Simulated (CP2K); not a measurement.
Runs of CP2K 2026.2 on Os. It takes space group P6_3/mmc (No. 194, hexagonal). The conventional cell has a = 2.734 Å, b = 2.734 Å, c = 4.320 Å, α = 90.00°, β = 90.00°, γ = 120.00°. Around Os (site symmetry -6m2) lie 12 Os at 2.68 to 2.73 Å. 

```tsv
task	level	potentials or basis	smearing	NGRIDS	potentials	points a segment of the path (NPOINTS)	bands added on the path	gap on the mesh (eV)	pressure (GPa)
band structure	LDA	GTH_POTENTIALS Os GTH-PADE-q16; TZVP-MOLOPT-PBE-GTH basis	fermi-dirac 0.05 eV	5	Os GTH-PADE-q16 of GTH_POTENTIALS	8	6	none	-29.8
single point	PBE	POTENTIAL_UZH Os GTH-PBE-q16; TZVP-MOLOPT-PBE-GTH basis	gaussian 0.011 eV	5	Os GTH-PBE-q16 of POTENTIAL_UZH	-	-	none	(a)
band structure	PBE	POTENTIAL_UZH Os GTH-PBE-q16; TZVP-MOLOPT-PBE-GTH basis	fermi-dirac 0.05 eV	5	Os GTH-PBE-q16 of POTENTIAL_UZH	8	6	none	6.9
band structure	RPBE	POTENTIAL_UZH Os GTH-PBE-q16; TZVP-MOLOPT-PBE-GTH basis	fermi-dirac 0.05 eV	4	Os GTH-PBE-q16 of POTENTIAL_UZH	8	4	none	10.2
```

Alike in all rows: no spin polarisation; cell as given; k mesh 11 × 11 × 6.

Task: Fill in the values left out.

Result: (a) 6.8.

Caveats: the basis of atomic orbitals isn't converged, which shifts pressures, moduli and gaps; spin-orbit coupling is left out, which moves the levels of the heavy elements (some runs); the pressure on the cell as given is tens of GPa (some runs); the potentials were made for another functional, which shifts forces and pressure (some runs).

A k mesh can miss the band edges, and the runs leave out spin-orbit coupling on Os.

A gap of «none» marks a metal or a gap under the smearing width.

Wall times with 2 atoms in the input: PBE band structure, 87 s; PBE single point, 87 s; RPBE band structure, 88 s; LDA band structure, 95 s. They ran on one thread of Arm Neoverse V1. Launch command of the longest: `OMP_NUM_THREADS=1 cp2k.psmp -i os_bands.inp -o os_bands.out`. Each time covers all that its run computed. The hosts were shared with other jobs, which can slow a run.
